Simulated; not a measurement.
## TiPd: moving Ti off its site

TiPd, Pm-3m, a = 3.180 Å (as given, not relaxed at this level: -11.6 GPa). The structure is a COD entry; whether it is the stable form wasn't checked. The program: LDA, PAW, 420 eV, Γ-centred 16×16×16 mesh on 2 atoms, Gaussian smearing 0.15 eV; no spin polarisation.

```
CELL_PARAMETERS angstrom
3.18000 0.00000 0.00000
0.00000 3.18000 0.00000
0.00000 0.00000 3.18000
ATOMIC_POSITIONS crystal
Ti 0.50000 0.50000 0.50000
Pd 0.00000 0.00000 0.00000
```

Atom 1 (Ti) moves by x along the unit vector (-0.577, -0.577, -0.577), with its periodic images; all else is held. y is the free energy of the cell over the start, F the force along the path summed over the moved atoms. Symmetry makes y even in x.

| x (Å) | y (meV) | F (eV/Å) |
| --- | --- | --- |
| -0.1000 | ? | ? |
| -0.0500 | 2.87 | 0.12 |
| 0.0000 | 0.00 | 0.00 |
| 0.0250 | 0.72 | -0.06 |
| 0.0625 | 4.50 | -0.14 |
| 0.0750 | 6.49 | -0.17 |
| 0.0875 | 8.85 | -0.20 |

Question: Fit y = c2 x² + c4 x⁴ to the energies of the other rows, give the force constant, and predict energy and force of the missing row.

Answer: Least squares on the rows shown. y = 1147 x² + 1212 x⁴. The force constant is 2 c2 = 2.29 eV/Å², for the cell as given, at -11.6 GPa (for all images moving together, not for a lone atom). With two atoms in a cubic cell this is the optical mode at Γ (in a metal it hangs on mesh and smearing): ω = 521.5 √(2 c2/μ) = 137 cm⁻¹ for μ = 33.02 u. The force −dy/dx at the missing row is 0.23 eV/Å (computed 0.23). At x = -0.1000 the fit asked for gives 11.59 meV. The run gave 11.60 meV, so the fit is 0.01 meV too low, a small miss on the scale of the series.

Cost: 7 of the runs behind this (LDA single point; inputs of 2 atoms) needed 3 to 15 s of wall time each (median 12 s), on one thread (processor not recorded). The program was a development build.
